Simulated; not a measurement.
## YbPb under changes of volume

One of the cells (28.721 Å³/atom); the others are scaled copies at fixed shape and fractional positions:

```xyz
2
Lattice="3.5956 0.0000 0.0000 0.0000 3.5956 0.0000 0.0000 0.0000 4.4430" Properties=species:S:1:pos:R:3 pbc="T T T"
Pb    0.0000    0.0000    0.0000
Yb    1.7978    1.7978    2.2215
```

| Property | Result |
| --- | --- |
| Program | unnamed code |
| Functional | PBE |
| Potentials or basis | built-in PAW |
| Cutoff | 420 eV (not typed: the program's choice for these potentials) |
| k mesh | 7 × 7 × 6 |
| Occupations | fermi-dirac, width 0.05 eV |
| Spin | collinear spin, ferromagnetic start |
| Starting moments | [0.0, 1.0] μB |

| volume (Å³/atom) | energy over the lowest point (meV/atom) | pressure (GPa) |
| --- | --- | --- |
| 26.998 | 30.29 | 4.2 |
| 27.572 | 17.37 | 3.0 |
| 28.146 | 8.26 | 2.0 |
| 28.721 | 2.59 | 1.1 |
| 29.295 | 0.00 | 0.3 |
| 29.870 | ? | ? |
| 30.444 | 2.92 | -1.1 |

**Question.** What does the run at 29.870 Å³/atom give?

**Answer.** Energy over the lowest point 0.20 meV/atom; pressure -0.4 GPa.

Worked out: A Birch-Murnaghan fit of order 3 (a polynomial in V^(-2/3)) to the other rows has its minimum at 29.54 Å³/atom with B0 = V·E''(V) = 38 GPa and B' = 4.4 at fixed shape and positions, which overstates the stiffness. It gives 0.21 meV/atom at 29.870 Å³/atom, against the run's 0.20, and -dE/dV = -0.4 GPa, against -0.4.

Energies are extrapolated to zero smearing.

Caveats: without U or exact exchange the f levels are misplaced, which can close gaps and shift moments and volumes; the starting moments weren't kept.

Timing: 7 timed runs behind this (PBE single point; inputs of 2 atoms) took 5.5 to 9.2 s of wall time each (median 6.7 s), on 2 threads of Intel Xeon at 2.7 GHz. Launch command: `dft run input.yaml --threads 2 --pin off --max-ram 5120MiB --backend cpu --events-out ev --progress --plain --runs-dir out`. The hosts were shared with other jobs. The program was a development build.
